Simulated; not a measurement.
## Several inputs for Na2ZnH8S2O12

Cell: a refined structure from the COD whose atoms were relaxed with PBE, the cell held.

```cif
data_Na2ZnH8S2O12
_symmetry_space_group_name_H-M 'P2_1/c'
_symmetry_Int_Tables_number 14
_cell_length_a 5.5075
_cell_length_b 8.2127
_cell_length_c 11.0559
_cell_angle_alpha 90.000
_cell_angle_beta 99.958
_cell_angle_gamma 90.000
loop_
_atom_site_label
_atom_site_type_symbol
_atom_site_symmetry_multiplicity
_atom_site_Wyckoff_symbol
_atom_site_fract_x
_atom_site_fract_y
_atom_site_fract_z
Na Na 4 e 0.1212 0.0761 0.3633
Zn Zn 2 a 0.0000 0.0000 0.0000
H7 H 4 e 0.7661 0.9459 0.1821
H11 H 4 e 0.7807 0.1382 0.1577
H15 H 4 e 0.3300 0.8005 0.1366
H19 H 4 e 0.2377 0.7227 0.0096
S S 4 e 0.3850 0.2888 0.1381
O27 O 4 e 0.3658 0.2764 0.2726
O31 O 4 e 0.2210 0.4188 0.0792
O35 O 4 e 0.3268 0.1285 0.0765
O39 O 4 e 0.6508 0.3270 0.1315
O43 O 4 e 0.8790 0.0357 0.1661
O47 O 4 e 0.1769 0.7822 0.0763
```

One atom of each set is listed.

Reference run. Computed with an electronic-structure code: DFT, PBE, plane waves and PAW, scalar-relativistic, 420 eV cutoff, Γ-centred 4×3×2 k-points, Fermi–Dirac smearing 0.02 eV.

It gives V_zz (10²¹ V/m²) O35 14.08 (η 0.12), H19 3.28 (η 0.12), Zn -2.79 (η 0.76), among others. Each of these runs changes the input as listed (caps on SCF iterations aside):

A. kpoints.mp_grid.grid: [4, 3, 2] → [3, 2, 2]; scf.algorithm: not typed → direct_min
B. basis.ecutwfc: not typed → 250 eV; hamiltonian.xc: pbe → r2scan

Question: Which of these changes matter for the gradients?

Answer: 

| run | O35 V_zz (η) | H19 V_zz (η) | Zn V_zz (η) | largest change of a gradient tensor, all atoms | note |
| --- | --- | --- | --- | --- | --- |
| A | 14.08 (0.12) | 3.28 (0.12) | -2.79 (0.76) | 0.00 | converged; mesh coarser than the reference's |
| B | 13.14 (0.11) | 2.91 (0.13) | -2.75 (0.77) | 1.24 | converged; another functional; cutoff below the recommended one |

Run B moves them most, on O47 (V_zz from -12.25 to -11.04); against its own size the tensor moves most on H7 among sites above 0.3 (by 0.37, V_zz from 2.88 to 2.51).

Run B changes basis.ecutwfc, hamiltonian.xc together, so the table can't tell their shares apart.

On the reference run: The lattice is static: at room temperature water may turn and average the couplings of its hydrogen. The entry's hydrogen positions were far off; the other atoms hardly move on relaxation.

Timing: 3 timed runs behind this (inputs of 50 atoms) needed 90 s to 11 min of wall time each, on one thread of Arm Neoverse V2. Launch command: `dft run input.yaml --threads 1 --pin off --max-ram 3072MiB --backend cpu --events-out ev --progress --plain --runs-dir out`. The hosts were shared, so the times are rough. The program was a development build.
